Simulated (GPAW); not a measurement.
Wanted: an ASE script for a GPAW 26.7.0 run.

| Quantity | Value |
| --- | --- |
| Task | equation of state |
| Functional | OLYP |
| Dispersion | D3(BJ) |
| Potentials or basis | PAW data sets generated in the run's folder for this functional |
| Cutoff | 600 eV |
| Basis | pw |
| k mesh | 6 × 6 × 6 |
| Occupations | fermi-dirac, width 0.05 eV |
| Spin | no spin polarisation |
| Eigensolver | davidson |
| Maxiter | 150 |
| Eos scales | [0.94, 0.96, 0.98, 1.0, 1.02, 1.04, 1.06] |

Crystal: SnTe.

```xyz
2
Lattice="0.0000 3.1509 3.1509 3.1509 0.0000 3.1509 3.1509 3.1509 0.0000" Properties=species:S:1:pos:R:3 pbc="T T T"
Te    3.1509    3.1509    3.1509
Sn    0.0000    0.0000    0.0000
```

These files were run (other wordings do the same):

run.py

```python
from ase.calculators.mixing import SumCalculator
from ase.eos import EquationOfState
from ase.io import Trajectory
from ase.spacegroup import crystal
from ase.units import GPa
from dftd3.ase import DFTD3
from gpaw import GPAW, PW, setup_paths

setup_paths.insert(0, '.')

# Te 4b
# Sn 4a
atoms = crystal(['Te', 'Sn'],
                basis=[[0.5, 0.0, 0.0],
                       [0.0, 0.0, 0.0]],
                spacegroup=225, setting=1,  # Fm-3m
                cellpar=[6.3017, 6.3017, 6.3017, 90.0, 90.0, 90.0],
                primitive_cell=True)

traj = Trajectory('eos.traj', 'w')
volumes, energies = [], []
for x in [0.94, 0.96, 0.98, 1.0, 1.02, 1.04, 1.06]:
    a = atoms.copy()
    a.set_cell(atoms.cell * x**(1 / 3), scale_atoms=True)
    calc = GPAW(mode=PW(600),
                xc='GGA_X_OPTX+GGA_C_LYP',
                kpts={'size': (6, 6, 6), 'gamma': True},
                occupations={'name': 'fermi-dirac', 'width': 0.05},
                nbands=19,
                convergence={'density': 1e-05, 'energy': 1e-05},
                eigensolver='davidson',
                maxiter=150,
                txt=f'eos-{x:.2f}.txt')
    a.calc = SumCalculator([calc, DFTD3(method='olyp', damping='d3bj')])
    energies.append(a.get_potential_energy())
    volumes.append(a.get_volume())
    p = -a.get_stress()[:3].mean() / GPa
    calc.write(f'eos-{x:.2f}.gpw')
    traj.write(a)
    print(f'{x:.2f} {volumes[-1]:10.4f} A^3 {energies[-1]:14.6f} eV {p:9.3f} GPa', flush=True)

v0, e0, B = EquationOfState(volumes, energies, eos='birchmurnaghan').fit()
print(f'V0 = {v0:.4f} A^3, E0 = {e0:.6f} eV, B0 = {B / GPa:.2f} GPa')
```

Potentials or basis: PAW data sets generated in the run's folder for this functional, pw.

Run with:

```console
$ gpaw-setup -f GGA_X_OPTX+GGA_C_LYP Sn Te
$ OMP_NUM_THREADS=1 python run.py
```

Results of the run:

- Equilibrium volume: 28.86 Å³/atom (rough: see the caveat)
- Bulk modulus: 55 GPa (rough)

Caveat: the minimum lies near or beyond the end of the volumes run.

Run time: 87 s on 1 thread of Arm Neoverse V1, with other jobs on the host, peak memory 0.22 GiB.
